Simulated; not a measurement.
**Calculated quadrupolar parameters for AlH3O3**

The cell is a Materials Project structure (computed, not necessarily an observed phase), taken as it stands.

Space group P-1 (No. 2); a = 5.0658, b = 5.0703, c = 5.2573 Å, α = 106.88°, β = 96.29°, γ = 118.07°.

```
site  Wyckoff  site symmetry       x       y       z
  Al       2i              1  0.1689  0.3294  0.0037
  H3       2i              1  0.0638  0.6335  0.4105
  H5       2i              1  0.5426  0.9121  0.2094
  H6       2i              1  0.2849  0.1710  0.4090
  O9       2i              1  0.0530  0.5185  0.7808
 O10       2i              1  0.1997  0.0881  0.2056
 O11       2i              1  0.5659  0.7331  0.2175
```

One atom of each set is listed.

Computed with an electronic-structure code: DFT, r2SCAN, plane waves and PAW, scalar-relativistic, 500 eV cutoff, Γ-centred 5×5×4 k-points, Fermi–Dirac smearing 0.02 eV.

V_zz is the principal component of the electric field gradient with the largest magnitude, η = (V_xx − V_yy)/V_zz and C_Q = eQV_zz/h.

²⁷Al: I = 5/2, Q = 146.6 mb; ²H: I = 1, Q = 2.858 mb; ¹⁷O: I = 5/2, Q = -25.58 mb. Quadrupole moments are those of Pyykkö's year-2017 table.

| site | atoms | first shell | V_zz (10²¹ V/m²) | η | C_Q (MHz) |
| --- | --- | --- | --- | --- | --- |
| Al | 2 | 6 O at 1.88–1.95 Å | -0.59 | 0.31 | -2.10 |
| H3 | 2 | 1 O at 0.97 Å; also 1 O at 2.19 Å | 4.03 | 0.03 | 0.278 |
| H5 | 2 | 1 O at 0.98 Å; also 1 O at 2.30 Å | 3.75 | 0.02 | 0.259 |
| H6 | 2 | 1 O at 0.99 Å; also 1 O at 1.85 Å | 3.28 | 0.06 | 0.227 |
| O9 | 2 | 1 H at 0.97 Å, 2 Al at 1.92–1.93 Å | 12.78 | 0.42 | -7.90 |
| O10 | 2 | 1 H at 0.99 Å, 2 Al at 1.88–1.91 Å | 11.25 | 0.57 | -6.96 |
| O11 | 2 | 1 H at 0.98 Å, 2 Al at 1.95 Å; also 1 H at 1.85 Å | 11.67 | 0.27 | -7.22 |

At H3, H5 and H6 V_zz points along its bond to O (within 1°) in each case. At O9, O10 and O11 V_zz points along its shortest bond, to H (within 6°) in each case.

At this cell the r2SCAN pressure is -5 GPa, so with r2SCAN the cell would shrink if it were relaxed. The entry's cell may itself be off. The largest force is 0.5 eV/Å, so the atoms aren't at the calculated equilibrium and relaxing them would move these values. With these PAW files V_zz is typically within 2 to 3 % of all-electron values, but misses above 10 % occur on Al.

Timing: the run behind this (14 atoms in its input) took 26 s on one thread of Intel Xeon Platinum 8488C (Sapphire Rapids). Command: `dft run input.yaml --threads 1 --pin off --max-ram 2560MiB --backend cpu --events-out ev --progress --plain --runs-dir out`. The host was shared, and the program was a development build.
